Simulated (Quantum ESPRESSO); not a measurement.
The system is K2S.

```
K S
1.0
     0.00000    3.70694    3.70694
     3.70694    0.00000    3.70694
     3.70694    3.70694    0.00000
K S
2 1
Direct
  0.25000 0.25000 0.25000
  0.75000 0.75000 0.75000
  0.00000 0.00000 0.00000
```

The cell is a database's computed one.

Base run:

- Program: Quantum ESPRESSO 7.5
- Functional: LDA
- Potentials or basis: GBRV 1.5 LDA
- Cutoff: 612 eV
- Density cutoff: 4898 eV
- k mesh: 6 × 6 × 6
- Occupations: fermi-dirac, width 0.05 eV
- Spin: no spin polarisation

Its results: band gap on the k mesh 2.10 eV, indirect (least direct gap 2.30 eV); pressure -2.0 GPa.

Problem. The run is repeated on the same cell with these changes: functional from LDA to PBEsol; potentials or basis from GBRV 1.5 LDA to GBRV 1.5 PBEsol. What comes out?

Solution. Band gap on the k mesh 2.27 eV, indirect (least direct gap 2.47 eV); pressure -0.8 GPa.

Caveats: some levels on the path didn't converge.

Wall-clock times with 3 atoms in the input: LDA band structure, 2.6 min; PBEsol band structure, 2.9 min. They ran on 2 MPI ranks of AMD EPYC 7R43 (Zen 3). This isn't a like-for-like benchmark. The hosts were shared with other jobs, which can slow a run.
